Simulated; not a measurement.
The system is InSe.

```
CELL_PARAMETERS angstrom
2.00000 1.15470 8.44000
-2.00000 1.15470 8.44000
0.00000 -2.30940 8.44000
ATOMIC_POSITIONS crystal
In 0.88860 0.88860 0.88860
In 0.00000 0.00000 0.00000
Se 0.17190 0.17190 0.17190
Se 0.38350 0.38350 0.38350
```

* Program: an electronic-structure code
* Task: relaxation of cell and atoms
* Functional: revPBE
* Potentials or basis: built-in PAW
* Cutoff: 420 eV (not typed: the program's choice for these potentials)
* k mesh: 8 × 8 × 8
* Occupations: fermi-dirac, width 0.05 eV
* Spin: no spin polarisation

At the start: volume 29.24 Å³/atom.

Question: How do energy, volume and symmetry change on relaxing?

Answer: It ends after 16 steps and the volume is 39.82 Å³/atom (+36.2 %); space group R3m (No. 160, to 0.05 Å).

Step by step:
| step | energy change (eV) | largest force (eV/Å) | volume (Å³) |
| --- | --- | --- | --- |
| 1 | 0.0000 | 0.3926 | 116.95 |
| 2 | -0.1561 | 0.3007 | 134.52 |
| 3 | -0.1776 | 0.1793 | 136.73 |
| 4 | -0.1950 | 0.1335 | 138.60 |
| 5 | -0.2037 | 0.0456 | 143.14 |
| 6 | -0.2046 | 0.0056 | 143.39 |
| 7 | -0.2046 | 0.0007 | 143.88 |
| 8 | -0.2134 | 0.0024 | 143.88 |
| 9 | -0.2171 | 0.0122 | 146.61 |
| 10 | -0.2199 | 0.0233 | 149.73 |
| 11 | -0.2213 | 0.0060 | 152.11 |
| 12 | -0.2228 | 0.0137 | 158.08 |
| 13 | -0.2228 | 0.0019 | 158.61 |
| 14 | -0.2227 | 0.0011 | 159.57 |
| 15 | -0.2227 | 0.0002 | 159.28 |
| 16 | -0.2250 | 0.0008 | 159.28 |

Final structure:
```xyz
4
Lattice="2.0666 1.1932 10.7659 -2.0666 1.1932 10.7659 0.0000 -2.3863 10.7659" Properties=species:S:1:pos:R:3 pbc="T T T"
In    0.0000    0.0000   29.0744
In    0.0000    0.0000   -0.3724
Se    0.0000    0.0000    6.2754
Se    0.0000    0.0000   11.6606
```

Caveat: the volume moved by over 15 %; the plane-wave basis is chosen anew once the cell has moved, so the energies of steps on either side of that aren't comparable; the PAW data sets come from PBE, with cores solved anew for the run's functional, which leaves a small shift of forces and pressure.

Timing: the revPBE cell relaxation behind this (4 atoms in its input) took 5.8 min of wall time on 2 threads of Intel Xeon Platinum 8259CL (Skylake/Cascade Lake), with a peak memory of 0.68 GiB. The command was `dft run input.yaml --threads 2 --pin off --max-ram 5632MiB --backend cpu --events-out ev --progress --plain --runs-dir out`. The host was shared with other jobs. The program was a development build.
